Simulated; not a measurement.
A run of the program is set up as follows.

input.yaml

```yaml
crystal:
  lattice:
    - [3.49446173, 0.0, 0.0]
    - [0.0, 3.49446173, 0.0]
    - [0.0, 0.0, 6.11629389]
  atoms:
    - { symbol: Pt, position: [0.0, 0.5, 0.0] }
    - { symbol: Pt, position: [0.5, 0.0, 0.5] }
    - { symbol: S, position: [0.0, 0.0, 0.25] }
    - { symbol: S, position: [0.0, 0.0, 0.75] }
hamiltonian:
  xc: pbe
  pseudopotentials: { kind: paw }
kpoints:
  mp_grid: { grid: [8, 8, 5] }
scf:
  occupations: { method: gaussian, width: 0.022 }
output:
  forces: true
  stress: true
  eigenvalues: true
  write_density: true
  write_potential: true
  elf: true
  volumetric_format: npy
```

Potentials or basis: built-in PAW.

Command:

```sh
$ dft run input.yaml --threads 2 --pin off --max-ram 5632MiB --backend cpu --events-out ev --progress --plain --runs-dir out
```

(1) What does it give for the band gap on the k mesh?

(2) Predict the pressure.

## Answers

(1) 0.46 eV, direct.

(2) 2.6 GPa.

Caveat: odd divisions of the mesh miss points on the zone boundary, where band edges often lie, so the gap on the mesh can be too wide; spin-orbit coupling is left out, which moves the levels of the heavy elements.
